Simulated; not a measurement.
**Calculated with an electronic-structure code: CdInGaS$_{4}$, settings compared**

Launch command:

```bash
dft run input.yaml --threads 1 --pin off --max-ram 2560MiB --backend cpu --events-out ev --progress --plain --runs-dir out
```

input.yaml:

```yaml
crystal:
  lattice:
    - [3.88423, 0.0, 0.0]
    - [-1.942115, 3.363842, 0.0]
    - [0.0, 0.0, 12.624986]
  atoms:
    - { symbol: S, position: [0.0, 0.0, 0.342] }
    - { symbol: S, position: [0.3333, 0.6667, 0.102] }
    - { symbol: Ga, position: [0.3333, 0.6667, 0.286] }
    - { symbol: In, position: [0.3333, 0.6667, 0.804] }
    - { symbol: Cd, position: [0.0, 0.0, 0.537] }
    - { symbol: S, position: [0.6667, 0.3333, 0.923] }
    - { symbol: S, position: [0.3333, 0.6667, 0.611] }
  symmetry: { tolerance: 0.0003 }
kpoints:
  mp_grid: { grid: [5, 5, 2], shift: [0, 0, 0] }
magnetization:
  spin_polarized: false
scf:
  occupations: { method: fermi_dirac }
hamiltonian:
  pseudopotentials: { kind: paw }
  xc: pbe
basis:
  ecutwfc: 420
output:
  forces: true
  stress: true
  eigenvalues: true
```

Origin of the cell: a database entry, scaled a little.

The smearing width isn't typed, so it takes its default of 0.1 eV.

Output of this run (shortened):

```
SCF iter   1: F=—  HF=-21244.685852 eV  Δρ=1.41e-3  dr2=4.23e-3
SCF iter   2: F=—  HF=-21244.687873 eV  Δρ=7.36e-4  dr2=2.05e-3
SCF iter   3: F=—  HF=-21244.687525 eV  Δρ=2.65e-4  dr2=5.21e-4
SCF iter   4: F=—  HF=-21244.687481 eV  Δρ=7.96e-5  dr2=3.76e-5
SCF iter   5: F=—  HF=-21244.687527 eV  Δρ=4.87e-5  dr2=5.79e-6
SCF iter   6: F=—  HF=-21244.687525 eV  Δρ=1.35e-5  dr2=7.93e-7
SCF iter   7: F=-21244.687525 eV  HF=-21244.687525 eV  Δρ=4.19e-6  dr2=6.30e-8
SCF 1 converged in 7 iterations: F = -21244.687525 eV  dr2 = 6.30e-8
SCF converged after 7 iterations
Free energy (F): -21244.687525 eV
Harris-Foulkes:  -21244.687525 eV  (|F-HF|=3.55e-8)
Internal energy: -21244.558552 eV  (E = F + TS)
E sigma→0 (E₀):  -21244.623039 eV
Entropy (-TS):   -0.128972 eV (-18.425 meV/atom)
Fermi energy:    7.677240 eV
--- Per-component energies (eV) ---
  E_band       = -683.178049
  E_kinetic    = 1286.956322
  E_local      = -9845.125025  (includes V_loc(G=0)·N_el)
  E_nonlocal   = 942.226032
  E_hartree    = 4467.085363
  E_xc         = -846.968281
  E_vxc        = -725.213036  (∫ρ·V_xc dr)
  E_paw        = -12629.348134  (= ΣΔE_a)
  E_vpaw       = -1276.195225  (= ΣTr[D̂ρ^β])
  E_aug_tail   = -0.000051  (compensation charges beyond the density's cutoff)
  E_ewald      = -4619.384778
  E_smearing   = -0.128972  (= −TS)
  Σ components = -21244.687525   (vs F -21244.687525, Δ=0.00e0)
--- Forces (eV/Å), atoms counted from 1 ---
  atom   1  S      0.000000     0.000000     0.637627
  atom   2  S     -0.000000     0.000000     1.587864
  atom   3  Ga     0.000000    -0.000000    -3.065300
  atom   4  In     0.000000     0.000000     3.092605
  atom   5  Cd     0.000000    -0.000000    -0.314616
  atom   6  S      0.000000     0.000000    -1.875199
  atom   7  S      0.000000     0.000000    -0.062995
  max |Σ_I F_I| component: 1.45e-5 eV/Å
--- Stress (GPa, compression-positive) ---
        5.097134       0.000000      -0.000000
        0.000000       5.097134      -0.000000
       -0.000000      -0.000000       0.414435
  P = ⅓ Tr σ = 3.5362 GPa (35.362 kbar)
```

The same input was run again with these changes:

1. `kpoints.mp_grid.grid` [5, 5, 2] → [2, 2, 1]
2. `kpoints.mp_grid.shift` [0, 0, 0] → [0.5, 0.5, 0.5]; `scf.convergence.dr2_threshold` default → 0.0001
3. `scf.mixing.preconditioner` default → resta

```tsv
run	end	SCF iterations	P (GPa)	max force component (eV/Å)	moment (μB)	ΔE(σ→0) (meV/atom)
base	converged	7	3.54	3.093	–	0
1	converged	9	6.93	2.852	–	211.98
2	converged	6	3.63	3.176	–	-2.13
3	converged	9	3.54	3.093	–	0.00
```

Energies are compared only where functional, datasets, charge and starting cell are the same.

Not properties of the system: run 1 (too coarse or loose: `kpoints.mp_grid.grid` = [2, 2, 1]).

Caveats of the base run: the database entry stands far from equilibrium and may be faulty; the k mesh is coarse if the cell is a metal.

Run 2: the SCF threshold is loose for forces; the k mesh keeps only part of the crystal's symmetry.

Time of the base run: 4.9 s on 1 thread of Intel(R) Xeon(R) Platinum 8488C (Sapphire Rapids) (shared host), peak memory 0.47 GiB, from the program's own first density.
